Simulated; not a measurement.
**MnPd: strain energy, fitted**

MnPd, P4/mmm, a = 3.010 Å, c = 3.350 Å. The structure is a Materials Project entry; whether it is the stable form wasn't checked. The program: PBE, PAW, 420 eV, Γ-centred 14×14×12 mesh on 2 atoms, Gaussian smearing 0.10 eV; collinear spin, largest moment 3.9 μB. Series: equal strain along all axes, cell held, atoms fixed by symmetry; x is the strain in per cent. y is the free energy over the unstrained cell, V0 = 15.179 Å³/atom.

```tsv
x (%)	y (meV/atom)
-6.0	?
-4.0	108.08
-2.0	24.98
0.0	0.00
2.0	21.20
4.0	77.70
6.0	161.05
```

Question: Fit y = c2 x² + c3 x³ to the other rows, turn c2 into a modulus, and predict the missing energy.

Answer: Least squares on the rows shown. y = 5.8286 x² − 0.22757 x³. In eV per unit strain² c2 is 58.29; the stiffness is B for this strain (E = 9/2 B V0 ε², shape held): 2 × 58.29 × 160.2 / (9 × 15.179) = 137 GPa. At x = -6.0 the fit asked for gives 258.98 meV/atom. The run gave 261.76 meV/atom, so the fit is 2.78 meV/atom too low, 1.1 % of the span of the series, against an rms of 0.51 meV/atom on the fitted rows. The row lies outside the fitted range. With a term in x⁴ added, a fit to the same known rows predicts 263.46 meV/atom, a smaller miss on the other side.

Only parallel moments were tried here. The moments are parallel here; the real alloy orders antiferromagnetically, with another cell and stiffness.

Run times: 7 of the runs behind this (PBE single point; inputs of 2 atoms) took 14 to 18 s of wall time each (median 17 s), on one thread (processor not recorded). The program was a development build.
